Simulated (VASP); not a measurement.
The system is SiC (Moissanite 3C).

```
Si C
1.0
     0.00000    2.17900    2.17900
     2.17900    0.00000    2.17900
     2.17900    2.17900    0.00000
Si C
1 1
Direct
  0.00000 0.00000 0.00000
  0.75000 0.75000 0.75000
```

Base run:

```yaml
Program: VASP 6.6.1
Functional: r2SCAN-EpsX
Potentials_or_basis: VASP PAW PBE potentials, release 64 (Si, C)
Cutoff: 520 eV
k_mesh: 8 × 8 × 8
Occupations: gaussian, width 0.02 eV
Spin: no spin polarisation
```

Its results: band gap on the k mesh 2.55 eV, indirect (least direct gap 6.05 eV); pressure -2.4 GPa.

Task: After a change of settings the same cell gave: band gap on the k mesh 2.95 eV, indirect (least direct gap 6.47 eV); pressure -2.0 GPa. Which change was it?
A. functional from r2SCAN-EpsX to PBE0
B. functional from r2SCAN-EpsX to HSE06
C. functional from r2SCAN-EpsX to HSE03

Result: A.

Caveats: the PAW data sets were made with another functional, which shifts forces and pressure a little.

Timing: 4 timed runs behind this (inputs of 2 atoms) needed 4.7 to 5.7 min of wall time each, on 4 MPI ranks of AMD EPYC 9R45 (Zen 5). The hosts were shared, so the times are rough.
